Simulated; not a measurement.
Pb: equation of state with LDA

Pb:

```
Pb
1.0
    -1.97966    1.97966    1.97966
     1.97966   -1.97966    1.97966
     1.97966    1.97966   -1.97966
Pb
1
Direct
  0.00000 0.00000 0.00000
```

This isn't the form of Pb at room conditions, which is fcc.

- Program: an electronic-structure code
- Task: equation of state
- Functional: LDA
- Potentials or basis: built-in PAW
- Cutoff: 420 eV
- Density cutoff: 1680 eV
- k mesh: 9 × 9 × 9
- Occupations: fermi-dirac, width 0.05 eV
- Spin: no spin polarisation

```
Equilibrium volume : 28.72 Å³/atom (rough: see the caveat)
Bulk modulus       : 55 GPa (rough)
```

Energy against volume, from the lowest point:
| volume (Å³/atom) | energy (meV/atom) |
| --- | --- |
| 29.172 | 0.00 |
| 29.792 | 5.17 |
| 30.413 | 13.88 |
| 31.034 | 25.65 |
| 31.654 | 40.06 |
| 32.275 | 56.70 |
| 32.896 | 75.24 |

All runs of the series together: 7.2 s on 2 threads of AMD EPYC 7R43 64-Core Processor (Zen 3), with other jobs on the host.

Caveat: the minimum lies near or beyond the end of the volumes run. The run has no spin-orbit coupling, so splittings on Pb are missing.
